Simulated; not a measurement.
**CsI: response to a shear that moves c along a**

The task here is to estimate one member of a computed series from the others.

Program: an electronic-structure code. Level of theory: DFT PBEsol, scalar-relativistic, plane waves, PAW. These are calculated values, not measurements.

2 further runs of the same task are left out: 2 set aside as unsound or not needed.

## The system as given

The structure is cubic, space group Fm-3m (No. 225). The conventional cell has a = 7.638 Å, b = 7.638 Å, c = 7.638 Å, α = 90.00°, β = 90.00°, γ = 90.00°. Around Cs (site symmetry m-3m) lie 6 I at 3.82 Å. I (site symmetry m-3m) is surrounded by 6 Cs at 3.82 Å.

Coordinates:

```cif
data_structure
_symmetry_space_group_name_H-M 'Fm-3m'
_symmetry_Int_Tables_number 225
_cell_length_a 7.6376
_cell_length_b 7.6376
_cell_length_c 7.6376
_cell_angle_alpha 90.000
_cell_angle_beta 90.000
_cell_angle_gamma 90.000
_cell_volume 445.52
loop_
_atom_site_label
_atom_site_type_symbol
_atom_site_symmetry_multiplicity
_atom_site_Wyckoff_symbol
_atom_site_fract_x
_atom_site_fract_y
_atom_site_fract_z
_atom_site_occupancy
Cs1 Cs 4 a 0.00000 0.00000 0.00000 1
I1 I 4 b 0.00000 0.50000 0.00000 1
```

It goes back to an entry of the Materials Project, which need not be the stable form.

Set-up of the first run:

The input, input.yaml:

```yaml
crystal:
  lattice:
    - [3.8187950955, 3.8187950955, 0.0]
    - [-3.8187950955, 3.8187950955, 0.0]
    - [0.0, 0.0, 7.637590191]
  atoms:
    - { symbol: Cs, position: [0.0, 0.0, 0.0] }
    - { symbol: Cs, position: [0.5, 0.5, 0.5] }
    - { symbol: I, position: [0.5, 0.5, 0.0] }
    - { symbol: I, position: [0.0, 0.0, 0.5] }
basis:
  ecutwfc: 420
kpoints:
  mp_grid: { grid: [4, 4, 4] }
hamiltonian:
  xc: pbesol
scf:
  occupations: { method: gaussian, width: 0.02 }
output:
  forces: true
  stress: true
  eigenvalues: true
```

Steps of the session up to this table: Reference cell for the strains; Seeking the band edges; Strain +1.0 %; Band edges over the zone at +1.0 %; The cell strained by +2.0 %; The gap over the whole zone at +2.0 %; The cell strained by +3.0 %; The gap over the whole zone at +3.0 %; Strain +4.0 %; Seeking the band edges at +4.0 %; The cell strained by +6.0 %; The gap over the whole zone at +6.0 %.

One table of the session follows, with a row left open; its other results are not shown here.

Lengths are those of the vectors of the cell that was run; stresses in GPa:

```
strain (%)  ΔE (meV/atom)  gap (eV)
      +0.0            0.0      3.91
      +1.0            0.0      3.91
      +2.0              ?         ?
      +3.0            0.3      3.89
      +4.0            0.6      3.88
      +6.0            1.3      3.86
```

Estimate the missing values for strain (%) = +2.0.

Worked estimate for «ΔE (meV/atom)». A straight line through the neighbours (1.0, 0.0) and (3.0, 0.3) gives 0.0 + (0.3 − 0.0) × (2.0 − 1.0) / (3.0 − 1.0) = 0.1; a parabola fitted to 4 rows on both sides gives 0.1.

As computed: ΔE (meV/atom): 0.1; gap (eV): 3.90. In «ΔE (meV/atom)» the line misses by 0.0 and the parabola by 0.0.

ΔE is over the unstrained cell. Stress in GPa, positive in compression, on the Cartesian axes of the input. Gaps are Kohn-Sham gaps over the whole zone.

Time and hardware: 13 timed runs behind this (inputs of 2 to 4 atoms) needed 5.9 to 68 s of wall time each (median 12 s), on 1 to 2 threads of Intel Xeon Platinum 8259CL (Skylake/Cascade Lake), where recorded. Among them: PBEsol cell relaxation (2 atoms), 11 s on 2 threads; PBEsol single point (6 runs, 4 atoms), 5.9 to 12 s each on one thread. The times give a sense of scale, and aren't a controlled comparison. Some hosts were shared, and the program was a development build.
